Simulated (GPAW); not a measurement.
**TlCl: equation of state with BLYP**

Crystal: TlCl.

```
Tl Cl
1.0
     3.83400    0.00000    0.00000
     0.00000    3.83400    0.00000
     0.00000    0.00000    3.83400
Tl Cl
1 1
Cartesian
  0.0000 0.0000 0.0000
  1.9170 1.9170 1.9170
```

```yaml
Program: GPAW 26.7.0
Task: equation of state
Functional: BLYP
Potentials_or_basis: PAW data sets generated in the run's folder for this functional
Cutoff: 600 eV
Basis: pw
k_mesh: 6 × 6 × 6
Occupations: fermi-dirac, width 0.05 eV
Spin: no spin polarisation
```

```
Equilibrium volume : 32.36 Å³/atom (rough: see the caveat)
Bulk modulus       : 18.1 GPa (rough)
```

Energy against volume, from the lowest point:
| volume (Å³/atom) | energy (meV/atom) |
| --- | --- |
| 26.488 | 77.50 |
| 27.052 | 57.92 |
| 27.615 | 41.42 |
| 28.179 | 27.63 |
| 28.743 | 16.30 |
| 29.306 | 7.16 |
| 29.870 | 0.00 |

Run time: 82 s on 1 thread of Arm Neoverse V1, with other jobs on the host, peak memory 0.22 GiB.

Caveat: the minimum lies near or beyond the end of the volumes run. The run has no spin-orbit coupling, so splittings on Tl are missing.
